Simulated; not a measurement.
# Trial inputs on MnSb

The reference input for the program (plane-wave DFT with PAW):

```yaml
crystal:
  lattice:
    - [4.1299978706, 0.0, 0.0]
    - [-2.0649989353, 3.5766830735, 0.0]
    - [0.0, 0.0, 5.8]
  atoms:
    - { symbol: Mn, position: [0.0, 0.0, 0.0], spin: 4.0 }
    - { symbol: Mn, position: [0.0, 0.0, 0.5], spin: 4.0 }
    - { symbol: Sb, position: [0.3333333333, 0.6666666667, 0.25] }
    - { symbol: Sb, position: [0.6666666667, 0.3333333333, 0.75] }
basis:
  ecutwfc: 420
kpoints:
  mp_grid: { grid: [6, 6, 4] }
hamiltonian:
  xc: pbe
scf:
  occupations: { method: gaussian, width: 0.1 }
  lower_state_search: "off"
output:
  forces: true
  stress: true
  eigenvalues: true
  populations: true
magnetization:
  spin_polarized: true
```

Command:

```bash
dft run input.yaml --threads 1 --pin off --max-ram 1331MiB --backend cpu --events-out ev --progress --plain --runs-dir out
```

The run converges in 11 SCF iterations on 21 irreducible k-points: pressure -2.70 GPa, no gap, cell moment 6.70 μB.

Settings here are deliberately varied, not converged. Each trial's input is given as a difference from the reference's; energies are extrapolated to zero smearing where there is one, and pressure is positive in compression.

Problem. Trial 1:

```diff
 crystal:
   atoms:
-    - { symbol: Mn, position: [0.0, 0.0, 0.0], spin: 4.0 }
-    - { symbol: Mn, position: [0.0, 0.0, 0.5], spin: 4.0 }
-    - { symbol: Sb, position: [0.3333333333, 0.6666666667, 0.25] }
-    - { symbol: Sb, position: [0.6666666667, 0.3333333333, 0.75] }
+    - { symbol: Mn, position: [0.0, 0.0, 0.0], spin: 3.77 }
+    - { symbol: Mn, position: [0.0, 0.0, 0.5], spin: 3.77 }
+    - { symbol: Sb, position: [0.3333333333, 0.6666666667, 0.25], spin: -0.14 }
+    - { symbol: Sb, position: [0.6666666667, 0.3333333333, 0.75], spin: -0.14 }
 basis:
-  ecutwfc: 420
+  ecutwfc: "17 Ha"
 kpoints:
-  mp_grid: { grid: [6, 6, 4] }
+  mp_grid: { grid: [3, 3, 1] }
 scf:
+  n_extra_bands: 20
```

How does this run end?

Solution. The run converges in 14 SCF iterations on 3 irreducible k-points: energy 51.9 meV per atom below the reference, pressure -3.06 GPa, no gap, cell moment 7.08 μB.

Problem. Trial 2 (origin moved):

```diff
 crystal:
   atoms:
-    - { symbol: Mn, position: [0.0, 0.0, 0.0], spin: 4.0 }
-    - { symbol: Mn, position: [0.0, 0.0, 0.5], spin: 4.0 }
-    - { symbol: Sb, position: [0.3333333333, 0.6666666667, 0.25] }
-    - { symbol: Sb, position: [0.6666666667, 0.3333333333, 0.75] }
+    - { symbol: Mn, position: [0.782, 0.171, 0.336], spin: 3.77 }
+    - { symbol: Mn, position: [0.782, 0.171, 0.836], spin: 3.77 }
+    - { symbol: Sb, position: [1.1153333333, 0.8376666667, 0.586], spin: -0.14 }
+    - { symbol: Sb, position: [1.4486666667, 0.5043333333, 1.086], spin: -0.14 }
 kpoints:
-  mp_grid: { grid: [6, 6, 4] }
+  mp_grid: { grid: [3, 3, 2] }
 scf:
-  occupations: { method: gaussian, width: 0.1 }
+  occupations: { method: cold, width: "0.005 Ry" }
```

How does this run end?

Solution. The run converges in 20 SCF iterations on 6 irreducible k-points: energy 53.0 meV per atom above the reference, pressure -4.23 GPa, no gap, cell moment 6.21 μB. It warns that the state wasn't tested for a lower one.

Problem. Trial 3:

```diff
 crystal:
   atoms:
-    - { symbol: Mn, position: [0.0, 0.0, 0.0], spin: 4.0 }
-    - { symbol: Mn, position: [0.0, 0.0, 0.5], spin: 4.0 }
-    - { symbol: Sb, position: [0.3333333333, 0.6666666667, 0.25] }
-    - { symbol: Sb, position: [0.6666666667, 0.3333333333, 0.75] }
+    - { symbol: Mn, position: [0.0, 0.0, 0.0], spin: 3.77 }
+    - { symbol: Mn, position: [0.0, 0.0, 0.5], spin: 3.77 }
+    - { symbol: Sb, position: [0.3333333333, 0.6666666667, 0.25], spin: -0.14 }
+    - { symbol: Sb, position: [0.6666666667, 0.3333333333, 0.75], spin: -0.14 }
 basis:
-  ecutwfc: 420
+  ecutwfc: 250
```

How does this run end?

Solution. The run converges in 13 SCF iterations on 21 irreducible k-points: energy 1.23 eV per atom above the reference, pressure 0.10 GPa (unreliable at so low a cutoff), no gap, cell moment 6.75 μB. It warns that the cutoff lies under the recommended one, 420 eV for these potentials.

Problem. Trial 4:

```diff
 crystal:
   atoms:
-    - { symbol: Mn, position: [0.0, 0.0, 0.0], spin: 4.0 }
-    - { symbol: Mn, position: [0.0, 0.0, 0.5], spin: 4.0 }
-    - { symbol: Sb, position: [0.3333333333, 0.6666666667, 0.25] }
-    - { symbol: Sb, position: [0.6666666667, 0.3333333333, 0.75] }
+    - { symbol: Mn, position: [0.0, 0.0, 0.0], spin: 3.77 }
+    - { symbol: Mn, position: [0.0, 0.0, 0.5], spin: 3.77 }
+    - { symbol: Sb, position: [0.3333333333, 0.6666666667, 0.25], spin: -0.14 }
+    - { symbol: Sb, position: [0.6666666667, 0.3333333333, 0.75], spin: -0.14 }
 kpoints:
-  mp_grid: { grid: [6, 6, 4] }
+  mp_grid: { kspacing: 0.68 }
 hamiltonian:
+  hubbard: { sites: [{ species: Mn, l: d, u_eff: 6.5 }] }
```

How does this run end?

Solution. The run converges in 12 SCF iterations on 6 irreducible k-points: pressure 13.35 GPa, no gap, cell moment 8.33 μB. It warns that the count of filled bands differs between k-points. Under a U the state reached may not be the lowest.

Problem. Trial 5:

```diff
 crystal:
   atoms:
-    - { symbol: Mn, position: [0.0, 0.0, 0.0], spin: 4.0 }
-    - { symbol: Mn, position: [0.0, 0.0, 0.5], spin: 4.0 }
-    - { symbol: Sb, position: [0.3333333333, 0.6666666667, 0.25] }
-    - { symbol: Sb, position: [0.6666666667, 0.3333333333, 0.75] }
+    - { symbol: Mn, position: [0.0, 0.0, 0.0], spin: 3.77 }
+    - { symbol: Mn, position: [0.0, 0.0, 0.5], spin: 3.77 }
+    - { symbol: Sb, position: [0.3333333333, 0.6666666667, 0.25], spin: -0.14 }
+    - { symbol: Sb, position: [0.6666666667, 0.3333333333, 0.75], spin: -0.14 }
 basis:
-  ecutwfc: 420
+  ecutwfc: "17 Ry"
 scf:
+  max_iter: 71
 output:
-  forces: true
-  stress: true
+  forces: false
+  stress: false
+relax:
+  adjacent_minimum: "off"
+  f_tol: 0.02
+elastic: {}
```

What happens?

Solution. The program refuses the input:

```text
Error: YAML parse error: relax, elastic: an input makes one kind of run: give each of these sections an input of its own (the manual's quickstart, § A run on a saved structure, says how one follows another)
```

Next try, with these keys changed back:

```diff
-relax:
-  adjacent_minimum: "off"
-  f_tol: 0.02
-elastic: {}
```

The run converges in 13 SCF iterations on 21 irreducible k-points: energy 2.75 eV per atom above the reference, no gap, cell moment 6.76 μB. It warns that the cutoff lies under the recommended one, 420 eV for these potentials.

Wall times with 4 atoms in the input, where recorded: PBE+U single point, 10 s; PBE single point (5 runs), 8.7 to 26 s each. They ran on one thread (processor not recorded). This isn't a like-for-like benchmark. The program was a development build.
